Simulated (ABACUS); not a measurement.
**YN in ABACUS: the effect of functional**

Crystal: YN.

```xyz
2
Lattice="-2.6302 0.0000 2.6302 0.0000 2.6302 2.6302 -2.6302 2.6302 0.0000" Properties=species:S:1:pos:R:3 pbc="T T T"
Y     0.0000    0.0000    0.0000
N    -3.9453    3.9453    3.9453
```

The cell comes from a database or a generator and needn't be the stable form of this composition.

The cell isn't the ideal one: volume scaled by 0.98.

Alike in all runs:

```yaml
Program: ABACUS 3.10.1
Task: equation of state
Potentials_or_basis: SG15 ONCV 1.2 PBE
Cutoff: 1143 eV
Density_cutoff: 4572 eV
Basis: plane waves
k_mesh: 6 × 6 × 6
Occupations: fermi-dirac, width 0.05 eV
Spin: no spin polarisation
```

```tsv
functional	gap on the mesh (eV)	pressure (GPa)
LDA	?	?
PBEsol	1.97	-1.7
r2SCAN	2.45	0.4
SCAN	2.40	0.4
```

Q: What does the run with functional LDA give?

A: gap on the mesh 1.91 eV; pressure -3.5 GPa.

Caveats: the potentials were made for another functional, which shifts forces and pressure.

A k mesh can miss the band edges.

Time and hardware: 4 timed runs behind this (inputs of 2 atoms) took 3.2 to 12 s of wall time each, on 4 MPI ranks of Intel Xeon Platinum 8488C (Sapphire Rapids). For example: LDA equation of state, 3.2 s; SCAN equation of state, 12 s. This isn't a like-for-like benchmark. The hosts were shared with other jobs.
